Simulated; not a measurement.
**One structure, 3 elements: TiS2, ZrS2, HfS2**

Plane-wave DFT with scalar-relativistic PAW potentials, cutoff 500 eV, Γ-centred meshes chosen by cell and gap, Gaussian smearing with energies taken to zero width. Every cell was relaxed (cell and atoms) in a run of its own, within the symmetry of its start. Functional: r2SCAN.

All members share space group P-3m1 and the same sites; only the element on one set of sites changes (Ti, Zr, Hf). Members needn't be the stable form of their composition. Energies over the elements, where given, are against the elements' standard states in the same functional (H₂, N₂, O₂ and halogens uncorrected, Hg as a solid). The first member:

Space group P-3m1 (No. 164). a = 3.425 Å, b = 3.425 Å, c = 5.979 Å, α = 90.00°, β = 90.00°, γ = 120.00°
| atom | site | symmetry | x | y | z |
| --- | --- | --- | --- | --- | --- |
| Ti | 1a | -3m. | 0.0000 | 0.0000 | 0.0000 |
| S | 2d | 3m. | 0.3333 | 0.6667 | 0.2344 |

```tsv
compound	V (Å³/atom)	a (Å)	c (Å)	gap on mesh (eV)	energy over elements (eV/atom)
TiS2	20.24	3.425	5.979	0.22	-1.503
HfS2	23.56	3.648	6.135	1.55	-1.805
```

Task: Predict the member with Zr.

Result: V (Å³/atom) 23.98, a (Å) 3.691, c (Å) 6.096, gap on mesh (eV) 1.37, energy over elements (eV/atom) -1.797. Interpolating linearly in period between Ti and Hf would give 21.90 Å³/atom (8.7 % too small) and a gap of 0.89 eV, with -1.654 eV/atom over the elements. Over the whole series the volume has no steady trend down the group (least for Ti); the gap widens; binding against the elements strengthens. Hf is no larger than Zr here (23.56 against 23.98 Å³/atom), as one expects from the lanthanide contraction and relativistic shrinking of 6s.

Spin-orbit coupling is left out, which matters for the bands of heavy elements. Each cell of HfS2, TiS2, ZrS2 holds layers, and where no dispersion correction was added their binding is poorly described.

Timing: 7 timed runs behind this (inputs of 2 to 32 atoms) needed 15 s to 2.3 min of wall time each (median 43 s), on 1 to 10 threads of various Arm Neoverse and Intel Xeon processors (where recorded). Launch command of the longest: `dft run input.yaml --threads 1 --pin off --max-ram 2560MiB --backend cpu --events-out ev --progress --plain --runs-dir out`. Some hosts were shared, so the times are rough. The program was a development build.
